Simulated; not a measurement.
## TlCu2S2 (Thalcusite): the effect of functional

Crystal: TlCu2S2 (Thalcusite).

```xyz
5
Lattice="-1.8885 1.8885 6.6895 1.8885 -1.8885 6.6895 1.8885 1.8885 -6.6895" Properties=species:S:1:pos:R:3 pbc="T T T"
Tl    0.0000    0.0000    0.0000
Cu    1.8885    0.0000    3.3448
Cu    0.0000    1.8885    3.3448
S     0.0000    0.0000    8.5626
S     0.0000    0.0000    4.8165
```

Alike in all runs:

```yaml
Program: an electronic-structure code
Task: band structure
Potentials_or_basis: built-in PAW
Cutoff: "420 eV (not typed: the program's choice for these potentials)"
k_mesh: 7 × 7 × 7
Occupations: fermi-dirac, width 0.05 eV
Spin: no spin polarisation
```

```tsv
functional	pressure (GPa)	largest force (eV/Å)
LDA	?	?
PBEsol	-4.8	0.96
RPBE	2.4	0.63
revPBE	1.6	0.66
```

Task: What does the run with functional LDA give?

Result: Pressure -7.5 GPa; largest force 1.15 eV/Å.

Caveats: the run has no spin polarisation; the PAW data sets come from PBE, with cores solved anew for the run's functional, which leaves a small shift of forces and pressure; forces of over 1 eV/Å show positions far from the minimum, so gaps and moduli don't describe the material at rest (some runs).

Runs at the PBE level aren't shown here.

Wall time of the runs with 5 atoms in the input: revPBE band structure, 13 s; LDA band structure, 13 s; PBEsol band structure, 13 s; RPBE band structure, 21 s. They ran on 2 threads of Arm Neoverse V2. Each time covers all that its run computed. The hosts were shared, and the program was a development build.
